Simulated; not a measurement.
## In2SbAs: band structure with PBEsol

Crystal: In2SbAs.

```xyz
4
Lattice="2.2698 1.3105 7.4014 -2.2698 1.3105 7.4014 0.0000 -2.6210 7.4014" Properties=species:S:1:pos:R:3 pbc="T T T"
Sb    0.0000    0.0000   13.8707
In    0.0000    0.0000   10.9940
In    0.0000    0.0000    0.1090
As    0.0000    0.0000    2.7814
```

The cell comes from a database or a generator and needn't be the stable form of this composition.

- Program: an electronic-structure code
- Task: band structure
- Functional: PBEsol
- Potentials or basis: built-in PAW
- Cutoff: 420 eV (not typed: the program's choice for these potentials)
- k mesh: 7 × 7 × 7
- Occupations: fermi-dirac, width 0.05 eV
- Spin: spin-orbit coupling, no magnetisation
- Path: [["G", "L", "B1"], ["B", "Z", "G", "X"], ["Q", "F", "P1", "Z"], ["L", "P"]]
- Points for each segment of the path: 14

The pressure is -2.2 GPa. The largest force is 0.015 eV/Å and the band gap along the path is none (metal or under the smearing width).

Forces in eV/Å, atoms in the order of the input:
```
Sb   0.000  0.000 -0.015
In   0.000  0.000  0.005
In   0.000  0.000 -0.002
As   0.000  0.000  0.012
```

Stress tensor (GPa, compression positive):
```
-2.21  0.00  0.00
 0.00 -2.21  0.00
 0.00  0.00 -2.11
```

Levels at the corners of the path, in eV from the Fermi level:
```csv
point,band 53,band 54,band 55,band 56,band 57,band 58,band 59,band 60
Γ,-0.56,-0.56,-0.04,-0.04,0.14,0.14,0.61,0.61
L,-2.08,-2.08,-1.53,-1.53,1.39,1.39,1.92,1.92
B1,-2.02,-1.98,-1.77,-1.72,1.80,1.85,1.91,1.93
B,-2.02,-1.98,-1.77,-1.72,1.80,1.85,1.91,1.93
Z,-0.65,-0.65,-0.15,-0.15,0.06,0.06,1.16,1.16
Γ,-0.56,-0.56,-0.04,-0.04,0.14,0.14,0.61,0.61
X,-2.08,-2.05,-1.77,-1.73,1.66,1.68,2.36,2.46
Q,-2.08,-2.05,-1.77,-1.73,1.66,1.68,2.36,2.46
F,-1.29,-1.29,-0.91,-0.91,0.25,0.25,1.25,1.25
P1,-1.79,-1.75,-1.14,-1.13,0.80,0.83,1.36,1.38
Z,-0.65,-0.65,-0.15,-0.15,0.06,0.06,1.16,1.16
L,-2.08,-2.08,-1.53,-1.53,1.39,1.39,1.92,1.92
P,-1.79,-1.75,-1.14,-1.13,0.80,0.83,1.36,1.38
```

It took 3.1 min on 2 threads of Arm Neoverse V2 (shared host), peak memory 1.6 GiB.

Caveat: the PAW data sets come from PBE, with cores solved anew for the run's functional, which leaves a small shift of forces and pressure.
